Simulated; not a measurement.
## MgRh: pressure and energy less free atoms against volume per atom

Results calculated with an electronic-structure code, not measured. Periodic Kohn-Sham DFT of a crystal at fixed atoms; pressure and stress are positive in compression; the energy is the free energy less that of spherical unpolarised free atoms; site moments are those in the method's own spheres, positive along +z.

Cell of the first row (space group Pm-3m, No. 221):
```
cell vectors (Å)
   3.0359     0.0000     0.0000
   0.0000     3.0359     0.0000
   0.0000     0.0000     3.0359
atoms (fractions of the cell vectors)
Mg  0.00000  0.00000  0.00000
Rh  0.50000  0.50000  0.50000
```

Settings of every row: method all-electron LAPW; functional LDA; relativity scalar; k mesh 13x13x13; filling fermi-dirac; smearing width 0.05 eV; basis error target 0.25 meV/atom; nucleus gaussian.

Atom start moment: 0 on all atoms.

| row | volume per atom (Å³) | pressure (GPa) | energy less free atoms (eV/atom) |
| --- | --- | --- | --- |
| 1 | 13.991 | 1.716 | -5.657 |
| 2 | 14.289 | -1.25 | -5.6574 |
| 3 | 14.586 | -3.892 | -5.6526 |
| 4 | 14.735 | ? | ? |
| 5 | 14.884 | -6.245 | -5.6431 |
| 6 | 15.033 | -7.322 | -5.6368 |
| 7 | 15.182 | -8.34 | -5.6295 |
| 8 | 15.479 | -10.204 | -5.6123 |
| 9 | 15.777 | -11.863 | -5.5917 |

Question: what pressure and energy less free atoms should row 4 give?

Worked fit of pressure. Take u = (V_r/V)^(2/3) − 1 with V_r = 14.959 Å³ an atom, which is twice the finite (Eulerian) strain; such expansions in the strain, on which the Birch-Murnaghan equation of state is built, carry the rest volume and the bulk modulus. The shown rows have u = 0.04561, 0.03102, 0.01698, 0.00336, -0.00328, -0.00982, -0.02252, -0.03487. Least squares give pressure = −6.7957 + 162.447 × u + 508.01 × u² + 491 × u³ GPa; a parabola predicts inner rows, each left out in turn, worse (root mean square 0.0088 against 0.0041 GPa). The rows lie off it by -0.001, 0.003, -0.004, -0.001, 0.001, 0.002, -0.002, 0.000. The pressure vanishes at u = 0.0373, or V = 14.16 Å³ an atom, and there the bulk modulus at fixed shape and fractions is B = −V dP/dV = (2/3)(1 + u) dP/du = 140 GPa. The withheld row has u = 0.01011, so the fit gives −6.7957 + 162.447 × (0.01011) + 508.01 × (0.01011)² + 491 × (0.01011)³ = -5.101 GPa.

The calculation gave -5.102 GPa. The fit lies 0.001 GPa (0.0074 % of the column's range) above it, one unit of the last digit.

Worked fit of energy less free atoms. Take u = (V_r/V)^(2/3) − 1 with V_r = 14.959 Å³ an atom, which is twice the finite (Eulerian) strain; such expansions in the strain, on which the Birch-Murnaghan equation of state is built, carry the rest volume and the bulk modulus. The shown rows have u = 0.04561, 0.03102, 0.01698, 0.00336, -0.00328, -0.00982, -0.02252, -0.03487. Least squares give energy less free atoms = −5.64006 − 0.9522 × u + 12.578 × u² + 3.4 × u³ eV/atom; a parabola predicts inner rows, each left out in turn, worse (root mean square 5.9e-05 against 2e-05 eV/atom). All shown rows lie on it to the printed digit. Its lowest point lies at u = 0.0373, or V = 14.16 Å³ an atom, and the curvature there gives the bulk modulus at fixed shape and fractions, B = (4/9)(1 + u)² E″(u)/V = 140 GPa. The withheld row has u = 0.01011, so the fit gives −5.64006 − 0.9522 × (0.01011) + 12.578 × (0.01011)² + 3.4 × (0.01011)³ = -5.6484 eV/atom.

The calculation gave -5.6484 eV/atom. The fit meets it to the printed digit.

Cost: 9 timed runs behind this (inputs of 2 atoms) needed 9.9 to 30 s of wall time each (median 11 s), on one thread of Arm Neoverse V1 or Intel Xeon 6975P-C (Granite Rapids). Launch command: `dft run input.yaml --threads 1 --pin off --max-ram 3072MiB --backend cpu --events-out ev --progress --plain --runs-dir out`. The hosts were shared, and the program was a development build.
